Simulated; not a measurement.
## YH3O3: Field gradients at the nuclei

The cell is a COD entry, ions relaxed with PBE at fixed cell.

Space group P6_3/m (No. 176); a = 6.2610, c = 3.5440 Å, γ = 120.00°.

```csv
site,Wyckoff,site symmetry,x,y,z
Y,2c,-6..,0.3333,0.6667,0.2500
H,6h,m..,0.2754,0.1351,0.2500
O,6h,m..,0.3947,0.3103,0.2500
```

One atom of each set is listed.

Level of theory: DFT, PBE, plane waves and PAW (field gradients read without the response of the frozen cores, which leaves them typically 4 to 6 % off), scalar-relativistic, 420 eV cutoff, Γ-centred 5×5×7 k-points, Fermi–Dirac smearing 0.02 eV.

C_Q = eQV_zz/h, which is 24.18 MHz for Q = 1 b and V_zz = 10²¹ V/m²; η = (V_xx − V_yy)/V_zz.

²H: I = 1, Q = 2.858 mb; ¹⁷O: I = 5/2, Q = -25.58 mb. Quadrupole moments are those of Pyykkö's year-2017 table.

```json
{"site": "Y", "atoms": "2", "first shell": "9 O at 2.41–2.45 Å", "V_zz (10²¹ V/m²)": "-4.16", "η": "0.00", "C_Q (MHz)": "–"}
{"site": "H", "atoms": "6", "first shell": "1 O at 0.97 Å; also 2 O at 2.32 Å", "V_zz (10²¹ V/m²)": "4.32", "η": "0.02", "C_Q (MHz)": "0.299"}
{"site": "O", "atoms": "6", "first shell": "1 H at 0.97 Å; also 3 Y at 2.41–2.45 Å", "V_zz (10²¹ V/m²)": "12.52", "η": "0.05", "C_Q (MHz)": "-7.74"}
```

An axis of threefold or higher order runs through Y, so V_zz lies along it and η is zero. At H V_zz points along its bond to O (within 1°). At O V_zz points along its bond to H (within 3°).

Y has no stable isotope with a ground-state quadrupole moment in the table, so no C_Q is given.

Without spin–orbit coupling (the program notes it for Y) the gradients can shift by some per cent, and by up to a factor of two, as the program warns. The entry's hydrogen positions were far off; the other atoms hardly move on relaxation.

The relaxation (6 steps) took 23 s of wall time (23 s of CPU time) and 0.46 GiB at its peak, on 1 thread of Intel Xeon Platinum 8488C (Sapphire Rapids) (x86_64; 16 cores open to the job, memory cap 3.0 GiB, no GPU), a shared host with a load of 0.4 a core.
